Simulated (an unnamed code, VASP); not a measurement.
**Two plane-wave programs on Se**

```
CELL_PARAMETERS angstrom
2.03144 1.17285 1.59697
-2.03144 1.17285 1.59697
0.00000 -2.34571 1.59697
ATOMIC_POSITIONS crystal
Se 0.00000 0.00000 0.00000
```

This isn't the form of Se at room conditions, which is trigonal, of chains.

Alike in both runs: task relaxation of cell and atoms; functional PBE; k mesh 15 × 15 × 15; occupations gaussian, width 0.1 eV; no spin polarisation.

```csv
,VASP,unnamed code
version,VASP 6.6.1,unnamed code
potentials or method,"VASP PAW PBE potentials, release 64 (Se)","scalar-relativistic, plane waves, PAW"
plane-wave cutoff (eV),600,420
valence electrons in the cell,6,16
```

|  | VASP | unnamed code | unnamed code less VASP |
| --- | --- | --- | --- |
| gap on the k mesh at the Fermi level, each at its own relaxed structure (eV) | none | none | - |
| relaxed volume (Å³/atom) | 22.65 | 22.65 | +0.001 |
| relaxed cell length with the largest relative difference (Å) | 2.830 | 2.830 | 0.0000 |
| energy change over the relaxation (meV/atom) | -1 | -1 | 0.0 |

A gap of «none» marks a metal or a gap that the smearing closes. The two sets of potentials don't hold the same shells in valence.

Time and hardware:

|  | VASP | unnamed code |
| --- | --- | --- |
| wall time | not given | 27 s |
| run on | 1 core | 1 thread |
| processor | Intel Xeon 6975P-C (Granite Rapids) | Arm Neoverse V2 |
| launch command | `mpirun -np 1 vasp_std > vasp.out` | `dft run input.yaml --threads 1 --pin off --max-ram 2560MiB --backend cpu --events-out ev --progress --plain --runs-dir out` |

Each time is that of a single run on a host shared with other jobs, which can slow it. The unnamed code's time covers its whole relaxation, of 7 steps. The unnamed code was a development build. These times show the scale of the cost.
